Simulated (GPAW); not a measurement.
The system is Ti.

```xyz
3
Lattice="4.5674 0.0000 0.0000 -2.2837 3.9555 0.0000 0.0000 0.0000 2.8262" Properties=species:S:1:pos:R:3 pbc="T T T"
Ti    2.2837    1.3185    1.4131
Ti    0.0000    2.6370    1.4131
Ti    0.0000    0.0000    0.0000
```

This isn't the form of Ti at room conditions, which is hcp.

```yaml
Program: GPAW 26.7.0
Task: relaxation of cell and atoms
Functional: PBE
Dispersion: D3
Potentials_or_basis: GPAW PAW data sets (gpaw-data 1.2.1)
Cutoff: 600 eV
Basis: pw
k_mesh: 5 × 5 × 7
Occupations: fermi-dirac, width 0.05 eV
Spin: no spin polarisation
```

At the start: pressure -4.9 GPa; volume 17.02 Å³/atom.

Task: Where does the relaxation end?

Result: Over 7 steps the energy falls by 7.7 meV/atom and the volume is 16.29 Å³/atom (-4.3 %); space group P6/mmm (No. 191, to 0.05 Å).

The path:
| step | energy change (eV) | largest force (eV/Å) | pressure (GPa) | volume (Å³) |
| --- | --- | --- | --- | --- |
| 1 | 0.0000 | 0.0000 | -4.86 | 51.06 |
| 2 | -0.0085 | 0.0000 | -4.10 | 50.68 |
| 3 | -0.0220 | 0.0000 | 0.19 | 48.77 |
| 4 | -0.0223 | 0.0000 | 0.03 | 48.84 |
| 5 | -0.0226 | 0.0000 | -0.06 | 48.87 |
| 6 | -0.0230 | 0.0000 | -0.12 | 48.89 |
| 7 | -0.0231 | 0.0000 | -0.06 | 48.87 |

Final structure:
```
Ti
1.0
     4.49062    0.00000    0.00000
    -2.24531    3.88899    0.00000
     0.00000    0.00000    2.79820
Ti
3
Direct
  0.66667 0.33333 0.50000
  0.33333 0.66667 0.50000
  0.00000 0.00000 0.00000
```

Caveat: the real-space grid changes only in steps as the cell moves; pairwise dispersion overbinds metals, which lowers pressure and volume.

Run time: the PBE+D3 cell relaxation behind this (3 atoms in its input) needed 2.3 min of wall time on one thread of Arm Neoverse V1. The host was shared, so the time is rough.
